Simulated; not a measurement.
## Li2Se (Fm-3m) under strain

A 3-atom cell of Li2Se started from a crystallographic database, relaxed with r2SCAN. Space group Fm-3m (No. 225), cubic; a = 5.987 Å in the conventional setting, 17.88 Å³ an atom. Around Li lie 4 Se at 2.59 Å; around Se lie 8 Li at 2.59 Å.

The axes x, y and z are those of this cell:
```yaml
crystal:
  lattice:
    - [0.00000, 2.99346, 2.99346]
    - [2.99346, 0.00000, 2.99346]
    - [2.99346, 2.99346, 0.00000]
  atoms:
    - { symbol: Li, position: [0.25000, 0.25000, 0.25000] }
    - { symbol: Li, position: [0.75000, 0.75000, 0.75000] }
    - { symbol: Se, position: [0.00000, 0.00000, 0.00000] }
```

Unstrained: With PBE the valence top lies at Γ and the conduction bottom at X, 2.974 eV higher; the smallest vertical gap, at Γ, is 3.419 eV. With r2SCAN the valence top lies at Γ and the conduction bottom at X, 3.478 eV higher; the smallest vertical gap, at Γ, is 4.097 eV. With HSE06 the valence top lies at Γ and the conduction bottom at X, 3.816 eV higher; the smallest vertical gap, at Γ, is 4.383 eV. Meshes: PBE 8×8×8, r2SCAN 8×8×8, HSE06 6×6×6. Strains are changes of length per length. After each strain the atoms were relaxed again with r2SCAN within the symmetry that the strain leaves, so tilts or polar shifts that break it weren't tested; points keep the names that they have in the unstrained zone. (Simulation; spin polarisation is off.)

Changes of the least gap in eV (an overlap counts as a negative gap):
```csv
strain,volume change (%),space group,PBE,r2SCAN,HSE06,"energy rise, r2SCAN (meV/atom)"
isotropic -1.17 % on every length,-3.5,Fm-3m,-0.031,-0.028,-0.029,2.4
uniaxial -2.74 % along z,-2.7,I4/mmm,-0.154,-0.156,-0.156,2.9
"biaxial -2.37 % in x and y, z held",-4.7,I4/mmm,-0.104,-0.102,-0.104,5.6
"epitaxial +5.16 % in the xy plane, free normal strain -2.35 %",+8.0,I4/mmm,-0.236,-0.248,-0.247,22.1
```

Isotropic -1.17 % on every length. HSE06: the gap goes from 3.816 to 3.787 eV (-0.029 eV). Stress change with r2SCAN, compression positive: xx +1.33, yy +1.33, zz +1.33 GPa. For HSE06, dE_g/d ln V = 0.8 eV over this step.

Uniaxial -2.74 % along z, other directions held. HSE06: the gap goes from 3.816 to 3.660 eV (-0.156 eV); the X points, equivalent before, split by 110 meV, and the conduction bottom lies at those like (1/2, 1/2, 0); with r2SCAN the top three valence levels at Γ, degenerate before, become 1+2 from the top over 91 meV. Stress change with r2SCAN, compression positive: xx +0.54, yy +0.54, zz +2.00 GPa.

Biaxial -2.37 % in x and y, z held. HSE06: the gap goes from 3.816 to 3.712 eV (-0.104 eV); with r2SCAN the top three valence levels at Γ, degenerate before, become 2+1 from the top over 88 meV. Stress change with r2SCAN, compression positive: xx +2.29, yy +2.29, zz +0.96 GPa.

Epitaxial +5.16 % in the xy plane, free normal strain -2.35 %. HSE06: the gap goes from 3.816 to 3.569 eV (-0.247 eV); the X points, equivalent before, split by 240 meV, and the conduction bottom lies at those like (1/2, 1/2, 0); with r2SCAN the top three valence levels at Γ, degenerate before, become 1+2 from the top over 206 meV. Stress change with r2SCAN, compression positive: xx -3.54, yy -3.54, zz +0.03 GPa.

Spin-orbit coupling is left out.

The meshes of the hybrids are coarse, so their gaps aren't converged to the digits shown.

The splittings at Γ are without spin-orbit coupling, which regroups them where it is of like size or larger.

Wall times with 3 atoms in the input: PBE single point (5 runs), 0.63 to 0.93 s each; r2SCAN single point (5 runs), 1.3 to 2.4 s each; HSE06 single point (5 runs), 29 to 33 s each. They ran on 4 threads of Arm Neoverse V2. Launch command: `dft run input.yaml --threads 4 --pin off --max-ram 5529MiB --backend cpu --events-out ev --progress --plain --runs-dir out`. This isn't a like-for-like benchmark. The hosts were shared with other jobs. The program was a development build.
